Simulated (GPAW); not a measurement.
## MnAu in GPAW: convergence with plane-wave cutoff (eV)

MnAu:

```
CELL_PARAMETERS angstrom
3.18872 0.00000 0.00000
0.00000 3.18872 0.00000
0.00000 0.00000 3.30986
ATOMIC_POSITIONS crystal
Au 0.00000 0.00000 0.00000
Mn 0.50000 0.50000 0.50000
```

The cell comes from a database or a generator and needn't be the stable form of this composition.

* Program: GPAW 26.7.0
* Task: convergence study
* Functional: LDA
* Potentials or basis: the program's PAW data sets (release 1.2.1) made for this functional
* Cutoff: 200 eV
* Basis: pw
* k mesh: 5 × 5 × 5
* Occupations: fermi-dirac, width 0.05 eV
* Spin: collinear spin, ferromagnetic start
* Starting moments: [0.0, 4.0] μB

These are the settings of the first run; the series varies plane-wave cutoff (eV), with any setting tied to it.

Hardware: 1 thread of Arm Neoverse V1, with other jobs on the host.

| plane-wave cutoff (eV) | energy less the tightest run, at zero smearing (meV/atom) | pressure (GPa) | largest site moment (μB) | SCF cycles | CPU time (s) | peak memory (GiB) |
| --- | --- | --- | --- | --- | --- | --- |
| 200 | 578.36 | -29.05 | 3.58 | 13 | 8.9 | 0.12 |
| 250 | 224.30 | -20.06 | 3.56 | 13 | 10 | 0.13 |
| 300 | 86.98 | -16.28 | 3.56 | 13 | 12 | 0.13 |
| 350 | 48.43 | -14.31 | 3.57 | 13 | 13 | 0.14 |
| 400 | 35.07 | -14.10 | 3.57 | 13 | 14 | 0.14 |
| 500 | 14.25 | -13.77 | 3.57 | 13 | 24 | 0.15 |
| 600 | 11.33 | -13.47 | 3.57 | 13 | 23 | 0.16 |
| 800 | 2.69 | -13.63 | 3.57 | 13 | 40 | 0.18 |
| 1000 | 0.00 | -13.45 | 3.57 | 13 | 48 | 0.21 |

Against the tightest run, the largest site moment stays within 0.02 μB from 200 on. Not settled before the last step: the energy (to 1 meV/atom), the pressure (to 0.1 GPa). The tightest run that finished is the yardstick and may itself not be fully converged.

Caveat, for the tightest run too: the k mesh is coarse (spacing up to 0.39 Å⁻¹), so the values aren't converged; with these Cu and Au data sets, volumes or pressures lay over 1.5 % or 2 GPa off other programs in two to four cells of ten. Spin-orbit coupling is left out, which matters for the levels of Au.
